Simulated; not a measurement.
Geometry optimisation: input, command and trajectory.

```yaml
crystal:
  lattice:
    - [0.0, -6.6381247795, 6.6381247795]
    - [6.6381247795, -6.6381247795, 0.0]
    - [6.6381247795, 0.0, 6.6381247795]
  atoms:
    - { symbol: Sb, position: [0.0, 0.5, 0.0] }
    - { symbol: Ta, position: [0.5, 0.5, 0.0] }
    - { symbol: Ta, position: [0.125, 0.625, 0.125] }
    - { symbol: Ta, position: [0.625, 0.625, 0.125] }
    - { symbol: Ta, position: [0.25, 0.75, 0.25] }
    - { symbol: Ta, position: [0.75, 0.75, 0.25] }
    - { symbol: Ta, position: [0.375, 0.875, 0.375] }
    - { symbol: Ta, position: [0.875, 0.875, 0.375] }
    - { symbol: Ta, position: [0.0, 0.0, 0.0] }
    - { symbol: Ta, position: [0.5, 0.0, 0.0] }
    - { symbol: Ta, position: [0.125, 0.125, 0.125] }
    - { symbol: Ta, position: [0.625, 0.125, 0.125] }
    - { symbol: Ta, position: [0.25, 0.25, 0.25] }
    - { symbol: Ta, position: [0.75, 0.25, 0.25] }
    - { symbol: Ta, position: [0.375, 0.375, 0.375] }
    - { symbol: Ta, position: [0.0, 0.5, 0.5] }
    - { symbol: Ta, position: [0.875, 0.375, 0.375] }
    - { symbol: Ta, position: [0.5, 0.5, 0.5] }
    - { symbol: Ta, position: [0.125, 0.625, 0.625] }
    - { symbol: Ta, position: [0.625, 0.625, 0.625] }
    - { symbol: Ta, position: [0.25, 0.75, 0.75] }
    - { symbol: Ta, position: [0.75, 0.75, 0.75] }
    - { symbol: Ta, position: [0.375, 0.875, 0.875] }
    - { symbol: Ta, position: [0.875, 0.875, 0.875] }
    - { symbol: Ta, position: [0.0, 0.0, 0.5] }
    - { symbol: Ta, position: [0.5, 0.0, 0.5] }
    - { symbol: Ta, position: [0.125, 0.125, 0.625] }
    - { symbol: Ta, position: [0.625, 0.125, 0.625] }
    - { symbol: Ta, position: [0.25, 0.25, 0.75] }
    - { symbol: Ta, position: [0.75, 0.25, 0.75] }
    - { symbol: Ta, position: [0.375, 0.375, 0.875] }
    - { symbol: Ta, position: [0.875, 0.375, 0.875] }
basis:
  ecutwfc: 420
  xc_grid: 2
kpoints:
  mp_grid: { grid: [4, 4, 4], shift: [0.0, 0.0, 0.0] }
hamiltonian:
  xc: pbe
scf:
  occupations: { method: gaussian, width: 0.1 }
output:
  forces: true
  stress: false
  eigenvalues: true
  write_density: true
  write_potential: true
  elf: true
  volumetric_format: npy
relax:
  adjacent_minimum: "off"
  f_tol: 0.025
  max_steps: 45
```

```bash
dft run input.yaml --threads 4 --pin off --max-ram 10240MiB --backend cpu --events-out ev --progress --plain --runs-dir out
```

The calculation used an electronic-structure code, DFT PBE, scalar-relativistic, plane waves, PAW.

The cell holds a point defect: Sb on a Ta site (a), neutral.

Of 5 frames 5 are shown, positions in Å and forces in eV/Å; the SCF threshold varies from step to step. The mark taken_back stands on steps that the optimiser undid.

```xyz
32
Lattice="0.0000 -6.6381 6.6381 6.6381 -6.6381 0.0000 6.6381 0.0000 6.6381" Properties=species:S:1:pos:R:3:forces:R:3 pbc="T T T" step=1 free_energy_over_end_meV_per_atom=6.29
Sb    3.3191   -3.3191    0.0000    0.0000    0.0000    0.0000
Ta    3.3191   -6.6381    3.3191    0.0000    0.0000    0.0000
Ta    4.9786   -4.9786    1.6595    0.4572   -0.4572    0.4572
Ta    4.9786   -8.2977    4.9786    0.4572    0.4572   -0.4572
Ta    6.6381   -6.6381    3.3191    0.0000    0.0000    0.0000
Ta    6.6381   -9.9572    6.6381    0.2076    0.0000    0.0000
Ta    8.2977   -8.2977    4.9786   -0.0538    0.0538   -0.0538
Ta    8.2977  -11.6167    8.2977   -0.0538   -0.0538    0.0538
Ta    0.0000    0.0000    0.0000    0.0000    0.0000    0.0000
Ta    0.0000   -3.3191    3.3191    0.0000    0.0000    0.0000
Ta    1.6595   -1.6595    1.6595   -0.4572    0.4572    0.4572
Ta    1.6595   -4.9786    4.9786   -0.0538   -0.0538   -0.0538
Ta    3.3191   -3.3191    3.3191    0.0000    0.0000    0.2076
Ta    3.3191   -6.6381    6.6381    0.0000    0.2076    0.0000
Ta    4.9786   -4.9786    4.9786    0.0538   -0.0538   -0.0538
Ta    6.6381   -3.3191    3.3191    0.0000    0.0000    0.0000
Ta    4.9786   -8.2977    8.2977    0.4572    0.4572    0.4572
Ta    6.6381   -6.6381    6.6381    0.0000    0.0000    0.0000
Ta    8.2977   -4.9786    4.9786   -0.4572   -0.4572   -0.4572
Ta    8.2977   -8.2977    8.2977   -0.0538    0.0538    0.0538
Ta    9.9572   -6.6381    6.6381    0.0000   -0.2076    0.0000
Ta    9.9572   -9.9572    9.9572    0.0000    0.0000   -0.2076
Ta   11.6167   -8.2977    8.2977    0.0538    0.0538    0.0538
Ta   11.6167  -11.6167   11.6167    0.4572   -0.4572   -0.4572
Ta    3.3191    0.0000    3.3191    0.0000    0.0000    0.0000
Ta    3.3191   -3.3191    6.6381    0.0000    0.0000    0.0000
Ta    4.9786   -1.6595    4.9786    0.0538    0.0538   -0.0538
Ta    4.9786   -4.9786    8.2977    0.0538   -0.0538    0.0538
Ta    6.6381   -3.3191    6.6381   -0.2076    0.0000    0.0000
Ta    6.6381   -6.6381    9.9572    0.0000    0.0000    0.0000
Ta    8.2977   -4.9786    8.2977   -0.4572   -0.4572    0.4572
Ta    8.2977   -8.2977   11.6167   -0.4572    0.4572   -0.4572
32
Lattice="0.0000 -6.6381 6.6381 6.6381 -6.6381 0.0000 6.6381 0.0000 6.6381" Properties=species:S:1:pos:R:3:forces:R:3 pbc="T T T" step=2 free_energy_over_end_meV_per_atom=31.26 taken_back
Sb    3.3191   -3.3191    0.0000    0.0000    0.0000    0.0000
Ta    3.3191   -6.6381    3.3191    0.0000    0.0000    0.0000
Ta    5.0912   -5.0912    1.7721   -1.0487    1.0487   -1.0487
Ta    5.0912   -8.1850    4.8660   -1.0487   -1.0487    1.0487
Ta    6.6381   -6.6381    3.3191    0.0000    0.0000    0.0000
Ta    6.6728   -9.9572    6.6381   -0.2453    0.0000    0.0000
Ta    8.2839   -8.2839    4.9649    0.2695   -0.2695    0.2695
Ta    8.2839  -11.6304    8.3114    0.2695    0.2695   -0.2695
Ta    0.0000    0.0000    0.0000    0.0000    0.0000    0.0000
Ta    0.0000   -3.3191    3.3191    0.0000    0.0000    0.0000
Ta    1.5469   -1.5469    1.7721    1.0487   -1.0487   -1.0487
Ta    1.6458   -4.9923    4.9649    0.2695    0.2695    0.2695
Ta    3.3191   -3.3191    3.3538    0.0000    0.0000   -0.2453
Ta    3.3191   -6.6034    6.6381    0.0000   -0.2453    0.0000
Ta    4.9923   -4.9923    4.9649   -0.2695    0.2695    0.2695
Ta    6.6381   -3.3191    3.3191    0.0000    0.0000    0.0000
Ta    5.0912   -8.1850    8.4103   -1.0487   -1.0487   -1.0487
Ta    6.6381   -6.6381    6.6381    0.0000    0.0000    0.0000
Ta    8.1850   -5.0912    4.8660    1.0487    1.0487    1.0487
Ta    8.2839   -8.2839    8.3114    0.2695   -0.2695   -0.2695
Ta    9.9572   -6.6728    6.6381    0.0000    0.2453    0.0000
Ta    9.9572   -9.9572    9.9225    0.0000    0.0000    0.2453
Ta   11.6304   -8.2839    8.3114   -0.2695   -0.2695   -0.2695
Ta   11.7293  -11.7293   11.5041   -1.0487    1.0487    1.0487
Ta    3.3191    0.0000    3.3191    0.0000    0.0000    0.0000
Ta    3.3191   -3.3191    6.6381    0.0000    0.0000    0.0000
Ta    4.9923   -1.6458    4.9649   -0.2695   -0.2695    0.2695
Ta    4.9923   -4.9923    8.3114   -0.2695    0.2695   -0.2695
Ta    6.6034   -3.3191    6.6381    0.2453    0.0000    0.0000
Ta    6.6381   -6.6381    9.9572    0.0000    0.0000    0.0000
Ta    8.1850   -5.0912    8.4103    1.0487    1.0487   -1.0487
Ta    8.1850   -8.1850   11.5041    1.0487   -1.0487    1.0487
32
Lattice="0.0000 -6.6381 6.6381 6.6381 -6.6381 0.0000 6.6381 0.0000 6.6381" Properties=species:S:1:pos:R:3:forces:R:3 pbc="T T T" step=3 free_energy_over_end_meV_per_atom=0.35
Sb    3.3191   -3.3191    0.0000    0.0000    0.0000    0.0000
Ta    3.3191   -6.6381    3.3191    0.0000    0.0000    0.0000
Ta    5.0220   -5.0220    1.7029   -0.1038    0.1038   -0.1038
Ta    5.0220   -8.2543    4.9352   -0.1038   -0.1038    0.1038
Ta    6.6381   -6.6381    3.3191    0.0000    0.0000    0.0000
Ta    6.6505   -9.9572    6.6381    0.0269    0.0000    0.0000
Ta    8.2976   -8.2976    4.9786    0.0054   -0.0054    0.0054
Ta    8.2976  -11.6167    8.2977    0.0054    0.0054   -0.0054
Ta    0.0000    0.0000    0.0000    0.0000    0.0000    0.0000
Ta    0.0000   -3.3191    3.3191    0.0000    0.0000    0.0000
Ta    1.6161   -1.6161    1.7029    0.1038   -0.1038   -0.1038
Ta    1.6595   -4.9786    4.9786    0.0054    0.0054    0.0054
Ta    3.3191   -3.3191    3.3315    0.0000    0.0000    0.0269
Ta    3.3191   -6.6257    6.6381    0.0000    0.0269    0.0000
Ta    4.9786   -4.9786    4.9786   -0.0054    0.0054    0.0054
Ta    6.6381   -3.3191    3.3191    0.0000    0.0000    0.0000
Ta    5.0220   -8.2543    8.3411   -0.1038   -0.1038   -0.1038
Ta    6.6381   -6.6381    6.6381    0.0000    0.0000    0.0000
Ta    8.2543   -5.0220    4.9352    0.1038    0.1038    0.1038
Ta    8.2976   -8.2976    8.2977    0.0054   -0.0054   -0.0054
Ta    9.9572   -6.6505    6.6381    0.0000   -0.0269    0.0000
Ta    9.9572   -9.9572    9.9448    0.0000    0.0000   -0.0269
Ta   11.6167   -8.2976    8.2977   -0.0054   -0.0054   -0.0054
Ta   11.6601  -11.6601   11.5733   -0.1038    0.1038    0.1038
Ta    3.3191    0.0000    3.3191    0.0000    0.0000    0.0000
Ta    3.3191   -3.3191    6.6381    0.0000    0.0000    0.0000
Ta    4.9786   -1.6595    4.9786   -0.0054   -0.0054    0.0054
Ta    4.9786   -4.9786    8.2977   -0.0054    0.0054   -0.0054
Ta    6.6257   -3.3191    6.6381   -0.0269    0.0000    0.0000
Ta    6.6381   -6.6381    9.9572    0.0000    0.0000    0.0000
Ta    8.2543   -5.0220    8.3411    0.1038    0.1038   -0.1038
Ta    8.2543   -8.2543   11.5733    0.1038   -0.1038    0.1038
32
Lattice="0.0000 -6.6381 6.6381 6.6381 -6.6381 0.0000 6.6381 0.0000 6.6381" Properties=species:S:1:pos:R:3:forces:R:3 pbc="T T T" step=4 free_energy_over_end_meV_per_atom=0.02
Sb    3.3191   -3.3191    0.0000    0.0000    0.0000    0.0000
Ta    3.3191   -6.6381    3.3191    0.0000    0.0000    0.0000
Ta    5.0128   -5.0128    1.6937    0.0038   -0.0038    0.0038
Ta    5.0128   -8.2635    4.9444    0.0038    0.0038   -0.0038
Ta    6.6381   -6.6381    3.3191    0.0000    0.0000    0.0000
Ta    6.6611   -9.9572    6.6381   -0.0402    0.0000    0.0000
Ta    8.2951   -8.2951    4.9760    0.0053   -0.0053    0.0053
Ta    8.2951  -11.6193    8.3002    0.0053    0.0053   -0.0053
Ta    0.0000    0.0000    0.0000    0.0000    0.0000    0.0000
Ta    0.0000   -3.3191    3.3191    0.0000    0.0000    0.0000
Ta    1.6254   -1.6254    1.6937   -0.0038    0.0038    0.0038
Ta    1.6569   -4.9812    4.9760    0.0053    0.0053    0.0053
Ta    3.3191   -3.3191    3.3420    0.0000    0.0000   -0.0402
Ta    3.3191   -6.6151    6.6381    0.0000   -0.0402    0.0000
Ta    4.9812   -4.9812    4.9760   -0.0053    0.0053    0.0053
Ta    6.6381   -3.3191    3.3191    0.0000    0.0000    0.0000
Ta    5.0128   -8.2635    8.3318    0.0038    0.0038    0.0038
Ta    6.6381   -6.6381    6.6381    0.0000    0.0000    0.0000
Ta    8.2635   -5.0128    4.9444   -0.0038   -0.0038   -0.0038
Ta    8.2951   -8.2951    8.3002    0.0053   -0.0053   -0.0053
Ta    9.9572   -6.6611    6.6381    0.0000    0.0402    0.0000
Ta    9.9572   -9.9572    9.9342    0.0000    0.0000    0.0402
Ta   11.6193   -8.2951    8.3002   -0.0053   -0.0053   -0.0053
Ta   11.6509  -11.6509   11.5825    0.0038   -0.0038   -0.0038
Ta    3.3191    0.0000    3.3191    0.0000    0.0000    0.0000
Ta    3.3191   -3.3191    6.6381    0.0000    0.0000    0.0000
Ta    4.9812   -1.6569    4.9760   -0.0053   -0.0053    0.0053
Ta    4.9812   -4.9812    8.3002   -0.0053    0.0053   -0.0053
Ta    6.6151   -3.3191    6.6381    0.0402    0.0000    0.0000
Ta    6.6381   -6.6381    9.9572    0.0000    0.0000    0.0000
Ta    8.2635   -5.0128    8.3318   -0.0038   -0.0038    0.0038
Ta    8.2635   -8.2635   11.5825   -0.0038    0.0038   -0.0038
32
Lattice="0.0000 -6.6381 6.6381 6.6381 -6.6381 0.0000 6.6381 0.0000 6.6381" Properties=species:S:1:pos:R:3:forces:R:3 pbc="T T T" step=5 free_energy_over_end_meV_per_atom=0.00
Sb    3.3191   -3.3191    0.0000    0.0000    0.0000    0.0000
Ta    3.3191   -6.6381    3.3191    0.0000    0.0000    0.0000
Ta    5.0134   -5.0134    1.6943    0.0000    0.0000    0.0000
Ta    5.0134   -8.2629    4.9438    0.0000    0.0000    0.0000
Ta    6.6381   -6.6381    3.3191    0.0000    0.0000    0.0000
Ta    6.6560   -9.9572    6.6381   -0.0014    0.0000    0.0000
Ta    8.2962   -8.2962    4.9771    0.0001   -0.0001    0.0001
Ta    8.2962  -11.6182    8.2991    0.0001    0.0001   -0.0001
Ta    0.0000    0.0000    0.0000    0.0000    0.0000    0.0000
Ta    0.0000   -3.3191    3.3191    0.0000    0.0000    0.0000
Ta    1.6247   -1.6247    1.6943    0.0000    0.0000    0.0000
Ta    1.6580   -4.9801    4.9771    0.0001    0.0001    0.0001
Ta    3.3191   -3.3191    3.3369    0.0000    0.0000   -0.0014
Ta    3.3191   -6.6203    6.6381    0.0000   -0.0014    0.0000
Ta    4.9801   -4.9801    4.9771   -0.0001    0.0001    0.0001
Ta    6.6381   -3.3191    3.3191    0.0000    0.0000    0.0000
Ta    5.0134   -8.2629    8.3324    0.0000    0.0000    0.0000
Ta    6.6381   -6.6381    6.6381    0.0000    0.0000    0.0000
Ta    8.2629   -5.0134    4.9438    0.0000    0.0000    0.0000
Ta    8.2962   -8.2962    8.2991    0.0001   -0.0001   -0.0001
Ta    9.9572   -6.6560    6.6381    0.0000    0.0014    0.0000
Ta    9.9572   -9.9572    9.9393    0.0000    0.0000    0.0014
Ta   11.6182   -8.2962    8.2991   -0.0001   -0.0001   -0.0001
Ta   11.6515  -11.6515   11.5819    0.0000    0.0000    0.0000
Ta    3.3191    0.0000    3.3191    0.0000    0.0000    0.0000
Ta    3.3191   -3.3191    6.6381    0.0000    0.0000    0.0000
Ta    4.9801   -1.6580    4.9771   -0.0001   -0.0001    0.0001
Ta    4.9801   -4.9801    8.2991   -0.0001    0.0001   -0.0001
Ta    6.6203   -3.3191    6.6381    0.0014    0.0000    0.0000
Ta    6.6381   -6.6381    9.9572    0.0000    0.0000    0.0000
Ta    8.2629   -5.0134    8.3324    0.0000    0.0000    0.0000
Ta    8.2629   -8.2629   11.5819    0.0000    0.0000    0.0000
```

The run took 120 s on 4 threads of AMD EPYC 7B13 (Zen 3), with other jobs on the host, peak memory 3.3 GiB.

Spin–orbit coupling is left out, which can shift energies with elements as heavy as these.